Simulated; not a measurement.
The system is Gd.

```
Gd
1.0
    -2.02500    2.02500    2.02500
     2.02500   -2.02500    2.02500
     2.02500    2.02500   -2.02500
Gd
1
Direct
  0.00000 0.00000 0.00000
```

This isn't the form of Gd at room conditions, which is hcp.

Below is the output of the program for this cell. Logs are shortened: lines on timing, memory, paths and dates and some standing lists are left out, and cuts for length are marked.

```text
Warning: RAYON_NUM_THREADS=2 ignored (pool sized by the plan → 2); use --threads N
Engine: dft, x86_64-unknown-linux-gnu
Pseudopotentials: kind: paw
Pseudopotential: Gd, paw, valence charge 18, recommended cutoff 500 eV (meta_gga), Gd.paw
Functional definition: r2SCAN
  parameter k0 = 0.174
  parameter k1 = 0.065
  parameter a1 = 4.9479
  exchange = r2scan_x(k0 = k0, k1 = k1, a1 = a1)
  correlation = r2scan_c
Crystal: 1 atoms, lattice volume = 33.215 Å³
Basis set: ecut = 500 eV, 887 PW (Γ), exchange–correlation on 108×108×108 points (64 copies of the dense FFT grid, shifted against one another)
Bands: 17, of which v1, the nominal top of the filled ones, is band 9 counted from 1 (8 counted from 0)
Symmetry: 48 space group operations
Space group: Im-3m (ITA 229), of the structure as read, at distance tolerance 3.2e-5 Å
Magnetic group: BNS 229.140 (UNI 1642), of the structure as read, at distance tolerance 3.2e-5 Å
k-points: 35 of 729
Non-local potential: Gd, projectors of the file, l = 0: 3, l = 1: 2, l = 2: 2, l = 3: 3
PAW form: soft (Blöchl's): semilocal exchange-correlation on the pseudo side does not see the compensation charge
PAW frozen core: Gd, regenerated for the run's functional (the file was generated under x = pbe(κ = 0.804, μ = 0.2195149727645171), c = pbe(β = 0.06672455060314922))
PAW one-centre angular grid: Gd, 2702 points (default); XC on 224 Gauss nodes
Initial density: superposition of atomic densities (chi_scale 0.1, normalization cell)
Starting moments: Σ|m| = 7 μB on 1 of 1 site
Initial wavefunctions: pseudopotential atomic-orbital guess
Functional: x = r2scan, c = r2scan; τ floored in thin density (d = 2e-4 eV/Å³)
iter 1 solved again at ethr=1.75e-3 eV; its pass at ethr=3.10e-3 eV (dr2=3.16e-1 eV) is discarded
SCF iter   1: F=—  HF=-9345.391247 eV  |F-HF|=—  |Δ(HF+E_count)|=         —  Δρ=4.58e-2 (↑1.77e-2 ↓4.58e-2)  dr2=2.92e-1  dr2_τ=1.69e-2  dr2_m=2.89e-1  M=7.412 μB ∫|m|=7.412 μB  β_m=1.00  ethr=1.75e-3  ⟨swp⟩=2.3  Hψ=7358  notcnv=0
Mixer restart at iter 1: flushing history
preconditioner: auto → Kerker (q_TF=auto, 2.463 Å⁻¹)  [metal: Δε(μ)=0.021 eV  Ē_g=13.497 eV  σ=0.050 eV  W_gap=0.10  n_scr=12 (ndim 8)  ℏωp=25.8 eV  f_vac=0.000  D(μ)=2.41/eV (n_scr^D=18)]
spin=Collinear: Kerker preconditioning applied to the charge; magnetization (m = ρ↑ − ρ↓) channel mixes plain (no charge-response kernel on spin).
[... 130 lines left out ...]
Magnetization: 7.8000 μB (12.9000 up, 5.1000 down)
Absolute magnetization: 7.8000 μB (∫|ρ↑−ρ↓|, with the PAW one-centre terms)
Spin contamination: 0.0105 ħ² per cell (⟨S²⟩ above its minimum at these occupations)
Per-site moments (μB) at R_I (Å): [(7.43373194011242, 1.2456234934848929)]
Free energy (F): -9345.238852 eV
Harris-Foulkes:  -9345.238852 eV  (|F-HF|=5.46e-12)
Internal energy: -9345.231563 eV  (E = F + TS)
E sigma→0 (E₀):  -9345.235207 eV
Entropy (-TS):   -0.007289 eV (-7.289 meV/atom)
Fermi energy:    20.036724 eV
--- Per-component energies (eV) ---
  E_band       = 101.831391
  E_kinetic    = 415.626547
  E_local      = -1596.071118  (includes V_loc(G=0)·N_el)
  E_nonlocal   = 283.070337
  E_hartree    = 683.649812
  E_xc         = -230.126091
  E_vxc        = -290.178338  (∫ρ·V_xc dr)
  E_paw        = -6467.025600  (= ΣΔE_a)
  E_vpaw       = -93.831557  (= ΣTr[D̂ρ^β])
  E_aug_tail   = 0.000000  (compensation charges beyond the density's cutoff)
  E_vtau       = 15.915898  (kinetic-family band-sum trace: ∫τ·v_τ [+ j·A + Jᵃ·Aᵃ] dr)
  E_ewald      = -2434.694775
  E_core_change = 0.339325  (= ΣΔE_core)
  E_smearing   = -0.007289  (= −TS)
  E_closure    = -0.000000  (closes the sum)
  Σ components = -9345.238852   (vs F -9345.238852, Δ=0.00e0)
--- Forces (eV/Å), atoms counted from 1 ---
  atom   1  Gd     0.00000000    -0.00000000     0.00000000
  max |Σ_I F_I| component: 3.20e-31 eV/Å
--- Stress (GPa, compression-positive) ---
       29.952437       0.000000       0.000000
       -0.000000      29.952437      -0.000000
        0.000000       0.000000      29.952437
  P = ⅓ Tr σ = 29.9524 GPa (299.524 kbar)
--- Band table (eV; the first three rows and the last of 70) ---
  k-point 0 ↑: bands = ["-26.6996", "-2.1859", "-2.1859", "-2.1859", "14.3328", "14.9737", "14.9737", "14.9737", "15.3870", "15.3870", "15.3870", "15.4855", "21.4734", "21.4734", "21.4734", "24.9884", "24.9884"]
  k-point 1 ↑: bands = ["-26.6510", "-2.5443", "-2.2850", "-2.1916", "14.9491", "14.9856", "14.9984", "15.0019", "15.3542", "15.3646", "15.3736", "15.4465", "21.0634", "21.3433", "22.1526", "24.3958", "24.9955"]
  k-point 2 ↑: bands = ["-26.5257", "-3.3764", "-2.5275", "-2.2066", "15.0091", "15.0267", "15.0819", "15.2707", "15.2721", "15.3508", "15.4251", "16.2961", "20.1741", "20.8938", "24.0281", "24.3198", "25.1537"]
  k-point 34 ↓: bands = ["-22.0768", "-1.1417", "-1.0523", "-1.0523", "17.1705", "17.3844", "22.0201", "22.2305", "22.2305", "22.2308", "22.7178", "22.7178", "22.7486", "29.4164", "29.4164", "30.4796", "32.2023"]
--- Relaxed structure (6 steps of the walk, 6 accepted, 1 SCFs on fresh bases) ---
  F+E_penalty+E_count = -9345.23885199 eV   max|allowed force component| = 0.000e0 eV/Å   (the final SCF, on the basis selected at the relaxed cell)
  cell:  # Å, volume = 21.1966 Å³
    - [-1.743420749751333, 1.743420749751333, 1.743420749751333]
    - [1.743420749751333, -1.743420749751333, 1.743420749751333]
    - [1.743420749751333, 1.743420749751333, -1.743420749751333]
  atoms:
    - { symbol: Gd, position: [0.0, 0.0, 0.0] }
```

Q: What input gives this log?

A: Relaxation of cell and atoms with r2SCAN, collinear spin, ferromagnetic start. The files as run (others can give the same):

input.yaml
```yaml
crystal:
  lattice:
    - [-2.025, 2.025, 2.025]
    - [2.025, -2.025, 2.025]
    - [2.025, 2.025, -2.025]
  atoms:
    - { symbol: Gd, position: [0.0, 0.0, 0.0], spin: 7.0 }
hamiltonian:
  xc: r2scan
  pseudopotentials: { kind: paw }
magnetization:
  spin_polarized: true
kpoints:
  mp_grid: { grid: [9, 9, 9] }
scf:
  occupations: { method: fermi_dirac, width: 0.05 }
output:
  forces: true
  stress: true
  eigenvalues: true
relax:
  f_tol: 0.01
  max_steps: 40
  cell: { stress_tol: 0.05, p_target: 30.0 }
```

Potentials or basis: built-in PAW.
The run is started by
```console
$ dft run input.yaml --threads 2 --pin off --max-ram 5632MiB --backend cpu --events-out ev --progress --plain --runs-dir out
```

Caveat: the magnetic or orbital state may not be the lowest; the volume moved by over 15 %; the plane-wave basis is chosen anew once the cell has moved, so the energies of steps on either side of that aren't comparable; spin-orbit coupling is left out, which moves the levels of the heavy elements; the PAW data sets come from PBE, with cores solved anew for the run's functional, which leaves a small shift of forces and pressure.

Cost: the r2SCAN cell relaxation behind this took 28 s on 2 threads of Intel Xeon Platinum 8259CL (Skylake/Cascade Lake), with a peak memory of 0.49 GiB. The host was shared with other jobs. The program was a development build.
